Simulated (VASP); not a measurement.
Write the native input for VASP 6.6.1 that does the following.

* Task: relaxation of cell and atoms
* Functional: PBE
* Potentials or basis: VASP PAW PBE potentials, release 64 (Si, P)
* Cutoff: 520 eV
* k mesh: 6 × 6 × 6
* Occupations: gaussian, width 0.1 eV
* Spin: no spin polarisation
* Further INCAR settings: ALGO = Normal; EDIFF = 1e-07; IBRION = 2; POTIM = 0.3; EDIFFG = -0.005; NSW = 60; ISIF = 3

The structure of SiP2 lies in POSCAR:

```
SiP2                                    
1.0
    5.7410980455     -0.0000000000      0.0000000000
   -0.0000000000      5.7410980455     -0.0000000000
   -0.0000000000      0.0000000000      5.7410980455
  Si              P             
     4     8
Direct
     0.0000000000000000    1.0000000000000000    1.0000000000000000
     0.5000000000000000    1.0000000000000000    0.5000000000000000
     0.5000000000000000    0.5000000000000000    1.0000000000000000
     0.0000000000000000    0.5000000000000000    0.5000000000000000
     0.3911156095590011    0.3911156095590011    0.3911156095590011
     0.1088843904409989    0.6088843904409991    0.8911156095590009
     0.8911156095590009    0.1088843904409989    0.6088843904409991
     0.6088843904409991    0.8911156095590009    0.1088843904409989
     0.6088843904409991    0.6088843904409991    0.6088843904409991
     0.8911156095590009    0.3911156095590011    0.1088843904409990
     0.1088843904409990    0.8911156095590009    0.3911156095590011
     0.3911156095590011    0.1088843904409989    0.8911156095590009
```

One way to write it, as run:

INCAR

```
SYSTEM = SiP2
PREC = Accurate ; ENCUT = 520
EDIFF = 1E-7 ; ISMEAR = 0
SIGMA = 0.1 ; LREAL = .FALSE.
LASPH = .TRUE. ; NELM = 120
ALGO = Normal ; ISIF = 3
LWAVE = .FALSE. ; LCHARG = .FALSE.
GGA = PE ; IBRION = 2
NSW = 60 ; EDIFFG = -0.005
POTIM = 0.3 ; KPAR = 8
```

KPOINTS

```
Automatic mesh
0
G
  6 6 6
  0 0 0
```

Potentials or basis: VASP PAW PBE potentials, release 64 (Si, P).

The run is started by

```console
$ cat potpaw_PBE.64/Si/POTCAR potpaw_PBE.64/P/POTCAR > POTCAR
$ mpirun -np 8 vasp_std > vasp.out
```

Results of the run:

The pressure after relaxing is 0.0 GPa and the band gap on the k mesh is none (metal or under the smearing width).

Caveat: the relaxation stopped at its first step, so nothing moved.

It took 34 s on 8 MPI ranks on AMD EPYC 7R13 Processor (Zen 3), with other jobs on the host, peak memory 0.37 GiB a rank.
